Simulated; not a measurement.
# MnRh (Pm-3m): reference runs

Aim: a first look at MnRh with PBEsol, on the cell as given and on a disturbed one.

Program: an electronic-structure code. These are calculated values, not measurements. Logs are shortened: lines on timing, memory, paths and dates and some standing lists are left out, and cuts for length are marked.

## (1) The crystal as given

Symmetry: Pm-3m, No. 221, cubic system. Conventional cell: a = 3.044 Å, b = 3.044 Å, c = 3.044 Å, α = 90.00°, β = 90.00°, γ = 90.00°. Rh (site symmetry m-3m) has 8 Mn at 2.64 Å as nearest neighbours. Around Mn (site symmetry m-3m) lie 8 Rh at 2.64 Å.

## (2) Single point, PBEsol, collinear spin, ferromagnetic start

The input, input.yaml:

```yaml
crystal:
  lattice:
    - [3.044, 0.0, 0.0]
    - [0.0, 3.044, 0.0]
    - [0.0, 0.0, 3.044]
  atoms:
    - { symbol: Rh, position: [0.5, 0.5, 0.5], spin: 0.6 }
    - { symbol: Mn, position: [0.0, 0.0, 0.0], spin: 4.0 }
hamiltonian:
  xc: pbesol
  pseudopotentials: { kind: paw }
magnetization:
  spin_polarized: true
kpoints:
  mp_grid: { grid: [9, 9, 9] }
scf:
  occupations: { method: fermi_dirac, width: 0.05 }
output:
  forces: true
  stress: true
  eigenvalues: true
```

Potentials or basis: built-in PAW.

Launch:

```sh
> dft run input.yaml --threads 2 --pin off --max-ram 5632MiB --backend cpu --events-out ev --progress --plain --runs-dir out
```

Standard output:

```text
Warning: RAYON_NUM_THREADS=2 ignored (pool sized by the plan → 2); use --threads N
Engine: dft, aarch64-unknown-linux-gnu
Pseudopotentials: kind: paw
Pseudopotential: Rh, paw, valence charge 17, recommended cutoff 420 eV (normal), Rh.paw
Pseudopotential: Mn, paw, valence charge 15, recommended cutoff 420 eV (normal), Mn.paw
Functional definition: PBEsol
  exchange = pbesol_x
  correlation = pbesol_c
Crystal: 2 atoms, lattice volume = 28.206 Å³
Basis set: ecut = 420 eV, 515 PW (Γ), exchange–correlation on 48×48×48 points (8 copies of the dense FFT grid, shifted against one another)
Bands: 23, of which v1, the nominal top of the filled ones, is band 16 counted from 1 (15 counted from 0)
Symmetry: 48 space group operations
Space group: Pm-3m (ITA 221), of the structure as read, at distance tolerance 3.0e-5 Å
Magnetic group: BNS 221.92 (UNI 1594), of the structure as read, at distance tolerance 3.0e-5 Å
k-points: 35 of 729
Non-local potential: Rh, projectors of the file, l = 0: 3, l = 1: 2, l = 2: 2, l = 3: 1
Non-local potential: Mn, projectors of the file, l = 0: 3, l = 1: 2, l = 2: 3, l = 3: 1
PAW form: soft (Blöchl's): semilocal exchange-correlation on the pseudo side does not see the compensation charge
PAW frozen core: Rh, regenerated for the run's functional, and the local potential with it (the file was generated under x = pbe(κ = 0.804, μ = 0.2195149727645171), c = pbe(β = 0.06672455060314922))
PAW frozen core: Mn, regenerated for the run's functional, and the local potential with it (the file was generated under x = pbe(κ = 0.804, μ = 0.2195149727645171), c = pbe(β = 0.06672455060314922))
PAW one-centre angular grid: Rh, 590 points (default); XC on 64 Gauss nodes
PAW one-centre angular grid: Mn, 590 points (default); XC on 64 Gauss nodes
Initial density: superposition of atomic densities (chi_scale 0.1, normalization cell)
Starting moments: Σ|m| = 4.6 μB on 2 of 2 sites
Initial wavefunctions: pseudopotential atomic-orbital guess
Functional: x = pbesol(κ = 0.804, μ = 0.12345679012345678), c = pbesol(β = 0.046)
SCF iter   1: F=—  HF=-10208.506167 eV  |F-HF|=—  |Δ(HF+E_count)|=         —  Δρ=6.08e-2 (↑6.08e-2 ↓5.61e-2)  dr2=3.02e0  dr2_m=2.35e-1  M=3.970 μB ∫|m|=3.990 μB  β_m=0.30  ethr=3.10e-3  ⟨swp⟩=4.7  Hψ=6118  notcnv=0
Mixer restart at iter 1: flushing history
preconditioner: auto → none  [metal: Δε(μ)=0.038 eV  Ē_g=8.814 eV  σ=0.050 eV  W_gap=0.18  n_scr=6 (ndim 8)  ℏωp=28.0 eV  f_vac=0.000  D(μ)=1.36/eV (n_scr^D=18)  sad-step TF]
SCF iter   2: F=—  HF=-10207.689136 eV  |F-HF|=—  |Δ(HF+E_count)|=   8.17e-1  Δρ=3.55e-2 (↑3.26e-2 ↓3.55e-2)  dr2=1.14e0  dr2_m=7.66e-2  M=3.986 μB ∫|m|=4.017 μB  β_m=0.49  ethr=3.10e-3  ⟨swp⟩=2.1  Hψ=2663  notcnv=0  defer=69
SCF iter   3: F=—  HF=-10207.605020 eV  |F-HF|=—  |Δ(HF+E_count)|=   8.41e-2  Δρ=2.04e-2 (↑2.04e-2 ↓1.39e-2)  dr2=3.21e-1  dr2_m=7.87e-3  M=4.048 μB ∫|m|=4.086 μB  β_m=0.39  ethr=3.10e-3  ⟨swp⟩=2.4  Hψ=2679  notcnv=0  defer=69
SCF iter   4: F=—  HF=-10207.542454 eV  |F-HF|=—  |Δ(HF+E_count)|=   6.26e-2  Δρ=8.89e-3 (↑8.89e-3 ↓5.89e-3)  dr2=1.59e-2  dr2_m=6.65e-3  M=4.067 μB ∫|m|=4.106 μB  β_m=0.51  ethr=1.00e-3  ⟨swp⟩=2.3  Hψ=2669  notcnv=0  defer=71
SCF iter   5: F=—  HF=-10207.586876 eV  |F-HF|=—  |Δ(HF+E_count)|=   4.44e-2  Δρ=3.13e-3 (↑3.13e-3 ↓1.97e-3)  dr2=3.00e-3  dr2_m=8.54e-4  M=4.077 μB ∫|m|=4.120 μB  β_m=0.73  ethr=4.97e-5  ⟨swp⟩=2.0  Hψ=3042  notcnv=0  defer=71
SCF iter   6: F=—  HF=-10207.595745 eV  |F-HF|=—  |Δ(HF+E_count)|=   8.87e-3  Δρ=1.42e-3 (↑1.42e-3 ↓9.71e-4)  dr2=8.86e-4  dr2_m=1.52e-4  M=4.080 μB ∫|m|=4.126 μB  β_m=0.84  ethr=9.38e-6  ⟨swp⟩=2.1  Hψ=2508  notcnv=0  defer=71
SCF iter   7: F=—  HF=-10207.596391 eV  |F-HF|=—  |Δ(HF+E_count)|=   6.46e-4  Δρ=3.93e-4 (↑3.78e-4 ↓3.93e-4)  dr2=2.04e-5  dr2_m=3.23e-5  M=4.078 μB ∫|m|=4.127 μB  β_m=0.92  ethr=2.77e-6  ⟨swp⟩=2.0  Hψ=2527  notcnv=0  defer=71
SCF iter   8: F=—  HF=-10207.596380 eV  |F-HF|=—  |Δ(HF+E_count)|=   1.15e-5  Δρ=1.30e-4 (↑1.30e-4 ↓1.23e-4)  dr2=2.32e-5  dr2_m=2.89e-7  M=4.079 μB ∫|m|=4.127 μB  β_m=0.80  ethr=6.39e-8  ⟨swp⟩=2.0  Hψ=2492  notcnv=0  defer=71
SCF iter   9: F=—  HF=-10207.596379 eV  |F-HF|=—  |Δ(HF+E_count)|=   8.11e-7  Δρ=4.58e-5 (↑4.36e-5 ↓4.58e-5)  dr2=2.70e-6  dr2_m=4.90e-8  M=4.079 μB ∫|m|=4.127 μB  β_m=0.90  ethr=6.39e-8  ⟨swp⟩=1.9  Hψ=1879  notcnv=0  defer=71
SCF iter  10: F=—  HF=-10207.596379 eV  |F-HF|=—  |Δ(HF+E_count)|=   1.83e-7  Δρ=4.66e-6 (↑4.66e-6 ↓1.96e-6)  dr2=9.00e-9  dr2_m=6.80e-10  M=4.079 μB ∫|m|=4.127 μB  β_m=0.86  ethr=8.44e-9  ⟨swp⟩=2.1  Hψ=2076  notcnv=0  defer=71
SCF iter  11: F=-10207.596379 eV  HF=-10207.596379 eV  |F-HF|=9.79e-10  |Δ(HF+E_count)|=   1.71e-9  Δρ=1.09e-6 (↑1.09e-6 ↓9.59e-7)  dr2=1.08e-9  dr2_m=3.58e-11  M=4.079 μB ∫|m|=4.127 μB  ethr=2.81e-11  ⟨swp⟩=4.7  Hψ=5747  notcnv=0
SCF 1 converged in 11 iterations: F = -10207.596379 eV  dr2 = 1.08e-9
SCF converged after 11 iterations
Magnetization: 4.0789 μB (18.0394 up, 13.9606 down)
Absolute magnetization: 4.1258 μB (∫|ρ↑−ρ↓|, with the PAW one-centre terms)
Spin contamination: 0.1141 ħ² per cell (⟨S²⟩ above its minimum at these occupations)
Per-site moments (μB) at R_I (Å): [(0.5083898268301017, 1.0874247982619303), (3.4572691371182223, 1.0874247982619303)]
Free energy (F): -10207.596379 eV
Harris-Foulkes:  -10207.596379 eV  (|F-HF|=9.79e-10)
Internal energy: -10207.580210 eV  (E = F + TS)
E sigma→0 (E₀):  -10207.588294 eV
Entropy (-TS):   -0.016168 eV (-8.084 meV/atom)
Fermi energy:    18.181952 eV
--- Per-component energies (eV) ---
  E_band       = -336.471645
  E_kinetic    = 873.629113
  E_local      = -3460.023042  (includes V_loc(G=0)·N_el)
  E_nonlocal   = 603.898376
  E_hartree    = 1319.459584
  E_xc         = -332.044066
  E_vxc        = -421.123905  (∫ρ·V_xc dr)
  E_paw        = -4796.176678  (= ΣΔE_a)
  E_vpaw       = -571.773316  (= ΣTr[D̂ρ^β])
  E_aug_tail   = 0.000819  (compensation charges beyond the density's cutoff)
  E_ewald      = -4416.770166
  E_core_change = 0.445850  (= ΣΔE_core)
  E_smearing   = -0.016168  (= −TS)
  E_closure    = -0.000000  (closes the sum)
  Σ components = -10207.596379   (vs F -10207.596379, Δ=0.00e0)
--- Forces (eV/Å), atoms counted from 1 ---
  atom   1  Rh     0.00000000     0.00000000     0.00000000
  atom   2  Mn    -0.00000000     0.00000000     0.00000000
  max |Σ_I F_I| component: 8.68e-30 eV/Å
--- Stress (GPa, compression-positive) ---
      -10.181593       0.000000       0.000000
        0.000000     -10.181593       0.000000
        0.000000       0.000000     -10.181593
  P = ⅓ Tr σ = -10.1816 GPa (-101.816 kbar)
--- Band table (eV; the first three rows and the last of 70) ---
  k-point 0 ↑: bands = ["-62.4420", "-60.2139", "-31.2803", "-31.2803", "-31.2803", "-28.0785", "-28.0785", "-28.0785", "10.2657", "12.9420", "12.9420", "15.5469", "15.5469", "15.5469", "17.0970", "17.0970", "18.4648", "18.4648", "18.4648", "26.6487", "26.6487", "26.6487", "33.8447"]
  k-point 1 ↑: bands = ["-62.4414", "-60.2133", "-31.2848", "-31.2790", "-31.2790", "-28.0925", "-28.0786", "-28.0786", "10.5035", "13.0515", "13.0811", "15.5458", "15.5458", "15.6237", "16.9597", "17.1507", "18.1858", "18.1858", "18.3705", "25.4955", "27.1892", "27.1892", "33.6205"]
  k-point 2 ↑: bands = ["-62.4399", "-60.2118", "-31.2962", "-31.2758", "-31.2758", "-28.1278", "-28.0790", "-28.0790", "11.1794", "13.3708", "13.4380", "15.5637", "15.5637", "15.8459", "16.5686", "17.3010", "17.5457", "17.5457", "18.1040", "23.2586", "28.6007", "28.6007", "33.1025"]
  k-point 34 ↓: bands = ["-59.7723", "-58.6501", "-27.7824", "-27.7563", "-27.7563", "-27.5946", "-27.5946", "-27.5681", "14.4578", "14.5652", "14.5652", "17.2158", "17.2158", "17.2663", "18.7165", "18.7165", "20.7635", "20.7635", "25.5356", "26.8284", "26.8284", "27.3193", "28.5738"]
```

Wall time 2.2 s (2 threads of Arm Neoverse V2, shared host); peak memory 0.33 GiB.

Results:

- Free energy: -10207.5964 eV
- Pressure: -10.2 GPa
- Band gap on the k mesh: none (metal or under the smearing width)
- Net moment: 4.08 μB per cell
- Absolute moment: 4.13 μB per cell
- Site moments: Rh +0.51; Mn +3.46 μB

Caveat: the PAW data sets come from PBE, with cores solved anew for the run's functional, which leaves a small shift of forces and pressure.

## (3) Single point, PBEsol, collinear spin, ferromagnetic start (atoms moved at random, drawn with an rms of 0.05 Å)

Changes to input.yaml since step 2:

```diff
@@ -6,4 +6,4 @@
   atoms:
-    - { symbol: Rh, position: [0.5, 0.5, 0.5], spin: 0.6 }
-    - { symbol: Mn, position: [0.0, 0.0, 0.0], spin: 4.0 }
+    - { symbol: Rh, position: [0.517245, 0.489064, 0.511209], spin: 0.6 }
+    - { symbol: Mn, position: [-0.004381, -0.015615, 0.010421], spin: 4.0 }
 hamiltonian:
```

Potentials or basis: built-in PAW.

Launch:

```sh
> dft run input.yaml --threads 2 --pin off --max-ram 5632MiB --backend cpu --events-out ev --progress --plain --runs-dir out
```

Standard output:

```text
Warning: RAYON_NUM_THREADS=2 ignored (pool sized by the plan → 2); use --threads N
Engine: dft, aarch64-unknown-linux-gnu
Pseudopotentials: kind: paw
Pseudopotential: Rh, paw, valence charge 17, recommended cutoff 420 eV (normal), Rh.paw
Pseudopotential: Mn, paw, valence charge 15, recommended cutoff 420 eV (normal), Mn.paw
Functional definition: PBEsol
  exchange = pbesol_x
  correlation = pbesol_c
Crystal: 2 atoms, lattice volume = 28.206 Å³
Basis set: ecut = 420 eV, 515 PW (Γ), exchange–correlation on 48×48×48 points (8 copies of the dense FFT grid, shifted against one another)
[... 53 lines left out ...]
  E_ewald      = -4415.533125
  E_core_change = 0.445850  (= ΣΔE_core)
  E_smearing   = -0.016182  (= −TS)
  E_closure    = 0.000000  (closes the sum)
  Σ components = -10207.583926   (vs F -10207.583926, Δ=0.00e0)
--- Forces (eV/Å), atoms counted from 1 ---
  atom   1  Rh    -0.36018931    -0.07888954    -0.01329397
  atom   2  Mn     0.36017372     0.07888155     0.01329235
  max |Σ_I F_I| component: 1.56e-5 eV/Å
--- Stress (GPa, compression-positive) ---
      -10.068669       0.072730       0.012250
        0.072730      -9.826171       0.002684
        0.012250       0.002684      -9.814863
  P = ⅓ Tr σ = -9.9032 GPa (-99.032 kbar)
--- Band table (eV; the first three rows and the last of 730) ---
  k-point 0 ↑: bands = ["-62.4398", "-60.2159", "-31.2789", "-31.2782", "-31.2782", "-28.0817", "-28.0815", "-28.0792", "10.2677", "12.9310", "12.9496", "15.5316", "15.5535", "15.5540", "17.0771", "17.1052", "18.4509", "18.4513", "18.4770", "26.6525", "26.6542", "26.6886", "33.8299"]
  k-point 1 ↑: bands = ["-62.4391", "-60.2153", "-31.2828", "-31.2777", "-31.2769", "-28.0955", "-28.0819", "-28.0793", "10.5056", "13.0506", "13.0771", "15.5294", "15.5545", "15.6279", "16.9367", "17.1526", "18.1873", "18.1995", "18.3606", "25.4969", "27.1945", "27.2216", "33.6080"]
  k-point 2 ↑: bands = ["-62.4376", "-60.2138", "-31.2942", "-31.2745", "-31.2736", "-28.1308", "-28.0823", "-28.0796", "11.1817", "13.3658", "13.4335", "15.5442", "15.5778", "15.8412", "16.5239", "17.2976", "17.5660", "17.5850", "18.1035", "23.2586", "28.6045", "28.6145", "33.0933"]
  k-point 364 ↓: bands = ["-59.7852", "-58.6582", "-27.8201", "-27.7456", "-27.6812", "-27.5495", "-27.5423", "-27.4948", "13.8464", "14.7175", "15.1914", "15.8837", "16.6134", "16.8109", "18.7859", "19.1437", "19.3506", "20.0398", "20.3749", "21.5105", "31.3898", "31.6120", "33.1503"]
```

It took 32 s on 2 threads of Arm Neoverse V2, shared host; peak memory 0.7 GiB.

What came out:

- Free energy: -10207.5839 eV
- Pressure: -9.9 GPa
- Largest force: 0.369 eV/Å
- Band gap on the k mesh: none (metal or under the smearing width)
- Net moment: 4.08 μB per cell
- Absolute moment: 4.13 μB per cell
- Site moments: Rh +0.51; Mn +3.44 μB

Forces in eV/Å, atoms in the order of the input:
```
Rh  -0.360 -0.079 -0.013
Mn   0.360  0.079  0.013
```

Stress tensor (GPa, compression positive):
```
-10.07   0.07   0.01
  0.07  -9.83   0.00
  0.01   0.00  -9.81
```

Caveat: the PAW data sets come from PBE, with cores solved anew for the run's functional, which leaves a small shift of forces and pressure.
